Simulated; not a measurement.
TiRh: strain energy, fitted

TiRh, P4/mmm, a = 2.966 Å, c = 3.407 Å. The structure is a COD entry; whether it is the stable form wasn't checked. The program: PBE, PAW, 420 eV, Γ-centred 14×14×12 mesh on 2 atoms, Gaussian smearing 0.10 eV; no spin polarisation. Series: uniaxial strain along a, with b, c and atoms relaxed; x is the strain in per cent. y is the free energy over the unstrained cell, V0 = 14.984 Å³/atom.

| x (%) | y (meV/atom) |
| --- | --- |
| -3.0 | 7.55 |
| -2.0 | 3.11 |
| -1.0 | ? |
| 0.0 | 0.00 |
| 1.0 | 0.60 |
| 2.0 | 1.99 |
| 3.0 | 3.89 |

Task: Fit y = c2 x² + c3 x³ to the other rows, turn c2 into a modulus, and predict the missing energy.

Result: Least squares on the rows shown. y = 0.6360 x² − 0.06794 x³. In eV per unit strain² c2 is 6.360; this is Young's modulus along the axis (E = ½ Y V0 ε²): 2 × 6.360 × 160.2 / (14.984) = 136 GPa. At x = -1.0 the fit asked for gives 0.70 meV/atom. The run gave 0.71 meV/atom, so the fit is 0.01 meV/atom too low, within the rms miss on the fitted rows (0.02 meV/atom).

Wall times with 2 atoms in the input, where recorded: PBE single point, 5.9 s; PBE cell relaxation (6 runs), 98 s to 2.2 min each. They ran on one thread (processor not recorded). This isn't a like-for-like benchmark. The program was a development build.
